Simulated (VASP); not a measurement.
# AlP (F-43m) in VASP: a series of runs, part 2 of 2

VASP 6.6.1.

**3. G0W0 quasiparticle levels, PBE**

POSCAR

```
AlP
1.0
    0.0000000000      2.7255000000      2.7255000000
    2.7255000000      0.0000000000      2.7255000000
    2.7255000000      2.7255000000      0.0000000000
P Al
1 1
Direct
    0.7500000000      0.7500000000      0.7500000000
    0.0000000000      0.0000000000      0.0000000000
```

INCAR.step1

```
PREC = Accurate
ENCUT = 450
EDIFF = 1E-8
ISMEAR = 0
SIGMA = 0.01
LREAL = F
LASPH = T
NELM = 100
ALGO = Normal
LWAVE = T
LCHARG = F
GGA = PE
```

INCAR.step2

```
PREC = Accurate
ENCUT = 450
EDIFF = 1E-8
ISMEAR = 0
SIGMA = 0.01
LREAL = F
LASPH = T
NELM = 1
ALGO = Exact
LWAVE = T
LCHARG = F
GGA = PE
NBANDS = 57
LOPTICS = T
ISTART = 1
```

INCAR.step3

```
PREC = Accurate
ENCUT = 450
EDIFF = 1E-8
ISMEAR = 0
SIGMA = 0.01
LREAL = F
LASPH = T
ALGO = EVGW0
LWAVE = T
LCHARG = F
GGA = PE
NELMGW = 1
NBANDS = 57
ENCUTGW = 100
NOMEGA = 48
PRECFOCK = Fast
ISTART = 1
NBANDSGW = 12
```

INCAR.step4

```
PREC = Accurate
ENCUT = 450
EDIFF = 1E-8
ISMEAR = 0
SIGMA = 0.01
LREAL = F
LASPH = T
ALGO = BSE
LWAVE = F
LCHARG = F
GGA = PE
NBANDS = 57
ENCUTGW = 100
NBANDSO = 4
NBANDSV = 4
ANTIRES = 0
OMEGAMAX = 20
PRECFOCK = Fast
ISTART = 1
NBSEEIG = 10
```

KPOINTS

```
Automatic mesh
0
Gamma
  4 4 4
```

Potentials or basis: VASP PAW PBE potentials, release 64 (P_GW, Al_GW).

Started as:

```sh
cat potpaw_PBE.64/P_GW/POTCAR potpaw_PBE.64/Al_GW/POTCAR > POTCAR
cp INCAR.step1 INCAR
mpirun -np 1 vasp_std > vasp.out
cp INCAR.step2 INCAR
mpirun -np 1 vasp_std > vasp.out
cp INCAR.step3 INCAR
mpirun -np 1 vasp_std > vasp.out
cp INCAR.step4 INCAR
mpirun -np 1 vasp_std > vasp.out
```

OUTCAR:

```text
PREC = Accurate
   ENCUT = 450
   EDIFF = 1E-8
   ISMEAR = 0
   LREAL = F
   LASPH = T
   GGA = PE
   ENCUTGW = 100
   PRECFOCK = Fast
   ISTART = 1

 ion  position               nearest neighbor table
   1  0.750  0.750  0.750-   2 2.36   2 2.36   2 2.36   2 2.36
   2  0.000  0.000  0.000-   1 2.36   1 2.36   1 2.36   1 2.36

  LATTYP: Found a face centered cubic cell.
 ALAT       =     5.4510000000

  Lattice vectors:

 A1 = (   0.0000000000,   2.7255000000,   2.7255000000)
 A2 = (   2.7255000000,   0.0000000000,   2.7255000000)
 A3 = (   2.7255000000,   2.7255000000,   0.0000000000)

Analysis of symmetry for initial positions (statically):
=====================================================================
 Subroutine PRICEL returns:
 Original cell was already a primitive cell.

 Routine SETGRP: Setting up the symmetry group for a
 face centered cubic supercell.

 Subroutine GETGRP returns: Found 24 space group operations
 (whereof 24 operations were pure point group operations)
 out of a pool of 48 trial point group operations.

The static configuration has the point symmetry T_d .

Analysis of symmetry for dynamics (positions and initial velocities):
=====================================================================
 Subroutine PRICEL returns:
 Original cell was already a primitive cell.

 Routine SETGRP: Setting up the symmetry group for a
 face centered cubic supercell.

 Subroutine GETGRP returns: Found 24 space group operations
 (whereof 24 operations were pure point group operations)
 out of a pool of 48 trial point group operations.

The dynamic configuration has the point symmetry T_d .

 Subroutine INISYM returns: Found 24 space group operations
 (whereof 24 operations are pure point group operations),
 and found     1 'primitive' translations

----------------------------------------------------------------------------------------

                                     Primitive cell

  volume of cell :      40.4919

  direct lattice vectors                    reciprocal lattice vectors
     0.000000000  2.725500000  2.725500000    -0.183452578  0.183452578  0.183452578
     2.725500000  0.000000000  2.725500000     0.183452578 -0.183452578  0.183452578
     2.725500000  2.725500000  0.000000000     0.183452578  0.183452578 -0.183452578

  length of vectors
     3.854439064  3.854439064  3.854439064     0.317749185  0.317749185  0.317749185

  position of ions in fractional coordinates (direct lattice)
     0.750000000  0.750000000  0.750000000
     0.000000000  0.000000000  0.000000000

  ion indices of the primitive-cell ions
   primitive index   ion index
                 1           1
                 2           2

----------------------------------------------------------------------------------------

 KPOINTS: Automatic mesh

Automatic generation of k-mesh.
 Grid dimensions read from file:
 generate k-points for:    4    4    4

 Generating k-lattice:

  Cartesian coordinates                     Fractional coordinates (reciprocal lattice)
    -0.045863144  0.045863144  0.045863144     0.250000000  0.000000000  0.000000000
     0.045863144 -0.045863144  0.045863144     0.000000000  0.250000000  0.000000000
     0.045863144  0.045863144 -0.045863144     0.000000000  0.000000000  0.250000000

  Length of vectors
     0.079437296  0.079437296  0.079437296

  Shift w.r.t. Gamma in fractional coordinates (k-lattice)
     0.000000000  0.000000000  0.000000000

 Subroutine IBZKPT returns following result:
 ===========================================

 Found      8 irreducible k-points:

 Following reciprocal coordinates:
            Coordinates               Weight
  0.000000  0.000000  0.000000      1.000000
  0.250000  0.000000  0.000000      8.000000
  0.500000  0.000000  0.000000      4.000000
  0.250000  0.250000  0.000000      6.000000
  0.500000  0.250000  0.000000     24.000000
 -0.250000  0.250000  0.000000     12.000000
  0.500000  0.500000  0.000000      3.000000
 -0.250000  0.500000  0.250000      6.000000
   k-points           NKPTS =      8   k-points in BZ     NKDIM =     64   number of bands    NBANDS=     57
   number of dos      NEDOS =    301   number of ions     NIONS =      2
   total plane-waves  NPLWV =  21952
   dimension x,y,z NGX =    28 NGY =   28 NGZ =   28
   dimension x,y,z NGXF=    56 NGYF=   56 NGZF=   56
   ions per type =               1   1
   NGX,Y,Z   is equivalent  to a cutoff of  12.08, 12.08, 12.08 a.u.
   NGXF,Y,Z  is equivalent  to a cutoff of  24.15, 24.15, 24.15 a.u.
 SYSTEM =  unknown system
   PREC   = accura    normal or accurate (medium, high low for compatibility)
   ISTART =      1    job   : 0-new  1-cont  2-samecut
   ICHARG =      0    charge: 1-file 2-atom 10-const
   ISPIN  =      1    spin polarized calculation?
   LNONCOLLINEAR =      F non collinear calculations
   LSORBIT =      F    spin-orbit coupling
   LASPH  =      T    aspherical Exc in radial PAW
   ENCUT  =  450.0 eV  33.07 Ry    5.75 a.u.   6.67  6.67  6.67*2*pi/ulx,y,z
   NELM   =     60;   NELMIN=  2; NELMDL=  0     # of ELM steps
   EDIFF  = 0.1E-07   stopping-criterion for ELM
   LREAL  =      F    real-space projection
   EDIFFG = 0.1E-06   stopping-criterion for IOM
   NSW    =      0    number of steps for IOM
   IBRION =     -1    ionic relax: 0-MD 1-quasi-New 2-CG
   NFREE  =      0    steps in history (QN), initial steepest desc. (CG)
   ISIF   =      0    stress and relaxation
   ISYM   =      3    0-nonsym 1-usesym 2-fastsym
   POTIM  = 0.5000    time-step for ionic-motion
   TEBEG  =    0.0;   TEEND  =   0.0 temperature during run
   PSTRESS=    0.0 pullay stress
   NELECT =       8.0000    total number of electrons
   NUPDOWN=      -1.0000    fix difference up-down
   EMIN   =  10.00;   EMAX   =-10.00  energy-range for DOS
   EFERMI =   0.00;   METHOD = LEGACY
   ISMEAR =     0;   SIGMA  =   0.01  broadening in eV -4-tet -1-fermi 0-gaus
   EFERMI_NEDOS =   21; number of points for ismear=-14 and -15
   IALGO  =     38    algorithm
   IMIX   =      4    mixing-type and parameters
     AMIX     =   0.40;   BMIX     =  1.00
     AMIX_MAG =   1.60;   BMIX_MAG =  1.00
  volume/ion in A,a.u.               =      20.25       136.63
  Fermi-wavevector in a.u.,A,eV,Ry     =   0.953488  1.801831 12.369596  0.909140
  Thomas-Fermi vector in A             =   2.082148
   LORBIT       =      0    0 simple, 1 ext, 2 COOP (PROOUT), +10 PAW based schemes
   GGA     = PE    functional components
   LHFCALC =     T    Hartree Fock is set to
   PRECFOCK=fast      Normal, Fast or Accurate (Low or Medium for compatibility)
   ENCUT4O =  -1.0   cutoff for four orbital integrals eV
   NKREDX  =     1    reduce k-point grid by
   NKREDY  =     1    reduce k-point grid by
   NKREDZ  =     1    reduce k-point grid by
   AEXX    =    1.0000 exact exchange contribution
   HFSCREEN=    0.0000 screening length (either q_TF or 0.3 A-1)
   HFSCREENC=   0.0000 screening length for correlation (either q_TF or 0.3 A-1)
   ENCUTFOCK=  -1.0 apply spherical cutoff to Coloumb kernel
   IVDW    =     0    specifies the selected vdW correction
   LEPSILON=     F    determine dielectric tensor
   LRPA    =     F    only Hartree local field effects (RPA)
   LRPAFORCE           =     F    calculate RPA forces
   ENCUTGW             = 100.0    cutoff for response function in eV
   ENCUTGWSOFT         =  80.0    soft cutoff for Coulomb kernel in GW response function in eV
   ENCUTLF             =  -1.0    cutoff for local field effects
   NELMGW              =     1    number of iterations in solving QP/BSE equation
   NELMHF              =     1    number of iterations in the inner HF iteration
   NKREDLFX            =     1    NKREDLFY  =   1   NKREDLFZ  =   1
 non-spin polarized calculation
 Gauss-broadening in eV      SIGMA  =   0.01
  energy-cutoff  :      450.00
  volume of cell :       40.49
 maximum number of plane-waves:       893
 NGX is ok and might be reduce to    28
  NGX = 16; NGY = 16; NGZ = 16
   NGX = 13   NGY = 13   NGZ = 13
 maximum number of plane-waves:       100
 NGX is ok and might be reduce to    14

 BSE (scaLAPACK) attempting allocation of   0.017 Gbyte  rank=   1018

=======================================================================
```

Results:

```yaml
Band_gap_on_the_k_mesh_mean-field_level: 1.55 eV, indirect (least direct gap 3.34 eV)
Quasiparticle_gap: 2.16 eV
Least_direct_quasiparticle_gap: 4.23 eV
```

Dielectric function (mean over the directions given):
| energy (eV) | real part | imaginary part |
| --- | --- | --- |
| 0.32 | 11.61 | 0.03 |
| 1.28 | 12.52 | 0.17 |
| 2.32 | 15.68 | 0.51 |
| 3.36 | 28.91 | 3.28 |
| 4.40 | -12.54 | 27.30 |
| 5.45 | -14.52 | 4.68 |
| 6.49 | -12.98 | 3.71 |
| 7.53 | -3.14 | 2.97 |
| 8.57 | -1.80 | 1.20 |
| 9.61 | -1.49 | 2.65 |
| 10.57 | -2.39 | 2.04 |
| 11.61 | -1.94 | 0.26 |
| 12.65 | -0.96 | 0.43 |
| 13.69 | -0.66 | 0.11 |
| 14.73 | -0.40 | 0.07 |
| 15.78 | -0.31 | 0.16 |
| 16.82 | -0.10 | 0.18 |
| 17.86 | -0.01 | 0.03 |
| 18.90 | 0.12 | 0.02 |
| 19.94 | 0.25 | 0.01 |

Lowest excitation energies (eV) and strengths:
```
energy  strength
 3.911        41
 3.911        41
 3.911        41
 4.118      38.2
 4.118      38.2
 4.118      38.2
 4.122         0
 4.122         0
 4.122         0
 4.179         0
```

Caveat: the k mesh is coarse (spacing up to 0.50 Å⁻¹), so the values aren't converged; bands, screening cutoff and mesh are small and nothing is extrapolated, so the quasiparticle values aren't converged; spectra need much finer meshes, so this one isn't converged. A k mesh can miss the band edges.
